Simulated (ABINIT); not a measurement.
# SrNbO3 (Pm-3m) in ABINIT: equation of state with r2SCAN

Aim: the equation of state of SrNbO3 with r2SCAN.

Everything below comes from runs of ABINIT 10.8.3 (patched build). Logs are shortened: lines on timing, memory, paths and dates and some standing lists are left out, and cuts for length are marked. The log counts tension as positive stress, the text compression.

## 1. Starting point

Symmetry: Pm-3m, No. 221, cubic system. Conventional cell: a = 4.070 Å, b = 4.070 Å, c = 4.070 Å, α = 90.00°, β = 90.00°, γ = 90.00°. Nb (site symmetry m-3m) has 6 O at 2.03 Å as nearest neighbours. Around Sr (site symmetry m-3m) lie 12 O at 2.88 Å. O (site symmetry 4/mmm) has 2 Nb at 2.03 Å as nearest neighbours.

The cell comes from a database or a generator and needn't be the stable form of this composition.

## 2. Equation of state, r2SCAN

Input file run.abi:

```
ndtset 7
scalecart1 3*0.9795861087
scalecart2 3*0.9864848297
scalecart3 3*0.9932883884
scalecart4 3*1.0000000000
scalecart5 3*1.0066227096
scalecart6 3*1.0131594038
scalecart7 3*1.0196128224

pp_dirpath "./"
pseudos "Nb.GGA_PBE-JTH.xml, Sr.GGA_PBE-JTH.xml, O.GGA_PBE-JTH.xml"

acell 3*1.0
rprim
     7.6905990524     0.0000000000     0.0000000000
     0.0000000000     7.6905990524     0.0000000000
     0.0000000000     0.0000000000     7.6905990524
ntypat 3
znucl 41 38 8
natom 5
typat 1 2 3 3 3
xred
     0.0000000000     0.0000000000     0.0000000000
     0.5000000000     0.5000000000     0.5000000000
     0.5000000000     0.0000000000     0.0000000000
     0.0000000000     0.0000000000     0.5000000000
     0.0000000000     0.5000000000     0.0000000000

ecut 28.0
pawecutdg 50.0

kptopt 1
ngkpt 7 7 7
nshiftk 1
shiftk 0.0 0.0 0.0

ixc -497498
usekden 1
pawxcdev 0

nband 25
occopt 3
tsmear 0.00183747

nstep 100
tolvrs 1.0e-7

iomode 3
prtwf 0
prtden 0
prteig 0
prtebands 0
```

Potentials or basis: JTH PAW PBE v2.0.

The run is started by

```sh
mpirun --bind-to none -np 4 abinit run.abi > log 2>&1
```

run.abo:

```text
.Version 10.8.3 of ABINIT
 DATASET    1 : space group Pm -3 m (#221); Bravais cP (primitive cubic)
================================================================================
 Values of the parameters that define the memory need for DATASET  1.
     intxc =       0    ionmov =       0      iscf =      17    lmnmax =      18
     lnmax =       6     mgfft =      36  mpssoang =       3    mqgrid =    3001
     natom =       5  nloc_mem =       2    nspden =       1   nspinor =       1
    nsppol =       1      nsym =      48    n1xccc =       1    ntypat =       3
    occopt =       3   xclevel =       2
       mpw =        3049          nfft =       46656          nkpt =          20
Pmy_natom=         2
 PAW method is used; the additional fine FFT grid is defined by:
   mgfftf=        48    nfftf =    110592
================================================================================
================================================================================
[... 77 lines left out ...]
================================================================================
 Values of the parameters that define the memory need for DATASET  7.
     intxc =       0    ionmov =       0      iscf =      17    lmnmax =      18
     lnmax =       6     mgfft =      40  mpssoang =       3    mqgrid =    3001
     natom =       5  nloc_mem =       2    nspden =       1   nspinor =       1
    nsppol =       1      nsym =      48    n1xccc =       1    ntypat =       3
    occopt =       3   xclevel =       2
       mpw =        3430          nfft =       64000          nkpt =          20
Pmy_natom=         2
 PAW method is used; the additional fine FFT grid is defined by:
   mgfftf=        50    nfftf =    125000
================================================================================
================================================================================

--------------------------------------------------------------------------------
------------- Echo of variables that govern the present computation ------------
--------------------------------------------------------------------------------
 -outvars: echo values of preprocessed input variables --------
            acell      1.0000000000E+00  1.0000000000E+00  1.0000000000E+00 Bohr
              amu      9.29063800E+01  8.76200000E+01  1.59994000E+01
             ecut      2.80000000E+01 Hartree
              ixc     -497498
           jdtset        1    2    3    4    5    6    7
         kptrlatt        7    0    0      0    7    0      0    0    7
          kptrlen1     5.27352280E+01
          kptrlen2     5.31066151E+01
          kptrlen3     5.34728792E+01
          kptrlen4     5.38341934E+01
          kptrlen5     5.41907216E+01
          kptrlen6     5.45426193E+01
          kptrlen7     5.48900338E+01
            natom           5
            nband          25
           ndtset           7
            ngfft1         36      36      36
            ngfft2         40      40      40
[... 196 lines left out ...]

   2.16294455E+03                                ecore*ucvol(ha*bohr**3)
--------------------------------------------------------------------------------

================================================================================

--- !BeginCycle
iteration_state: {dtset: 1, }
solver: {iscf: 17, nstep: 100, nline: 4, wfoptalg: 10, }
tolerances: {tolvrs: 1.00E-07, }
...
[... 197 lines left out ...]
 getcut: wavevector=  0.0000  0.0000  0.0000  ngfft=  40  40  40
         ecut(hartree)=     28.000   => boxcut(ratio)=   2.21343

 getcut : COMMENT -
  Note that boxcut > 2.2 ; recall that boxcut=Gcut(box)/Gcut(sphere) = 2
  is sufficient for exact treatment of convolution.
  Such a large boxcut is a waste : you could raise ecut
  e.g. ecut=   34.294824 Hartrees makes boxcut=2

 Fine grid specifications (used for densities):

 getcut: wavevector=  0.0000  0.0000  0.0000  ngfft=  50  50  50
         ecut(hartree)=     50.000   => boxcut(ratio)=   2.07047
--------------------------------------------------------------------------------
[... 1250 lines left out ...]
-Cartesian components of stress tensor (GPa)         [Pressure= -1.3760E+01 GPa]
- sigma(1 1)=  1.37603597E+01  sigma(3 2)=  0.00000000E+00
- sigma(2 2)=  1.37603597E+01  sigma(3 1)=  0.00000000E+00
- sigma(3 3)=  1.37603597E+01  sigma(2 1)=  0.00000000E+00

== END DATASET(S) ==============================================================
================================================================================

 -outvars: echo values of variables after computation  --------
            acell      1.0000000000E+00  1.0000000000E+00  1.0000000000E+00 Bohr
           etotal1    -1.1044219731E+02
           etotal2    -1.1044378407E+02
           etotal3    -1.1044403305E+02
           etotal4    -1.1044311687E+02
           etotal5    -1.1044115106E+02
           etotal6    -1.1043825199E+02
           etotal7    -1.1043451960E+02
            fcart1    -0.0000000000E+00 -0.0000000000E+00 -0.0000000000E+00
                      -0.0000000000E+00 -0.0000000000E+00 -0.0000000000E+00
                      -0.0000000000E+00 -0.0000000000E+00 -0.0000000000E+00
                      -0.0000000000E+00 -0.0000000000E+00 -0.0000000000E+00
                      -0.0000000000E+00 -0.0000000000E+00 -0.0000000000E+00
            fcart2    -0.0000000000E+00 -0.0000000000E+00 -0.0000000000E+00
                      -0.0000000000E+00 -0.0000000000E+00 -0.0000000000E+00
                      -0.0000000000E+00 -0.0000000000E+00 -0.0000000000E+00
                      -0.0000000000E+00 -0.0000000000E+00 -0.0000000000E+00
                      -0.0000000000E+00 -0.0000000000E+00 -0.0000000000E+00
[... 80 lines left out ...]
           xangst5     0.0000000000E+00  0.0000000000E+00  0.0000000000E+00
                       2.0483210637E+00  2.0483210637E+00  2.0483210637E+00
                       2.0483210637E+00  0.0000000000E+00  0.0000000000E+00
                       0.0000000000E+00  0.0000000000E+00  2.0483210637E+00
                       0.0000000000E+00  2.0483210637E+00  0.0000000000E+00
           xangst6     0.0000000000E+00  0.0000000000E+00  0.0000000000E+00
                       2.0616222224E+00  2.0616222224E+00  2.0616222224E+00
                       2.0616222224E+00  0.0000000000E+00  0.0000000000E+00
                       0.0000000000E+00  0.0000000000E+00  2.0616222224E+00
                       0.0000000000E+00  2.0616222224E+00  0.0000000000E+00
           xangst7     0.0000000000E+00  0.0000000000E+00  0.0000000000E+00
                       2.0747539282E+00  2.0747539282E+00  2.0747539282E+00
                       2.0747539282E+00  0.0000000000E+00  0.0000000000E+00
                       0.0000000000E+00  0.0000000000E+00  2.0747539282E+00
                       0.0000000000E+00  2.0747539282E+00  0.0000000000E+00
             xred      0.0000000000E+00  0.0000000000E+00  0.0000000000E+00
                       5.0000000000E-01  5.0000000000E-01  5.0000000000E-01
                       5.0000000000E-01  0.0000000000E+00  0.0000000000E+00
                       0.0000000000E+00  0.0000000000E+00  5.0000000000E-01
                       0.0000000000E+00  5.0000000000E-01  0.0000000000E+00
 Calculation completed.
```

Wall time 5.4 min (4 MPI ranks of Arm Neoverse V2, shared host); peak memory 0.76 GiB.

Results:

* Equilibrium volume: 13.13 Å³/atom
* Bulk modulus: 192 GPa
* Pressure derivative of the bulk modulus: 4.7

Energy against volume, from the lowest point:
| volume (Å³/atom) | energy (meV/atom) |
| --- | --- |
| 12.672 | 9.99 |
| 12.942 | 1.36 |
| 13.211 | 0.00 |
| 13.481 | 4.99 |
| 13.750 | 15.68 |
| 14.020 | 31.46 |
| 14.290 | 51.77 |

Caveat: pressures at fixed basis lie under the slope of the energies; the PAW data sets were made with another functional, which shifts forces and pressure a little.
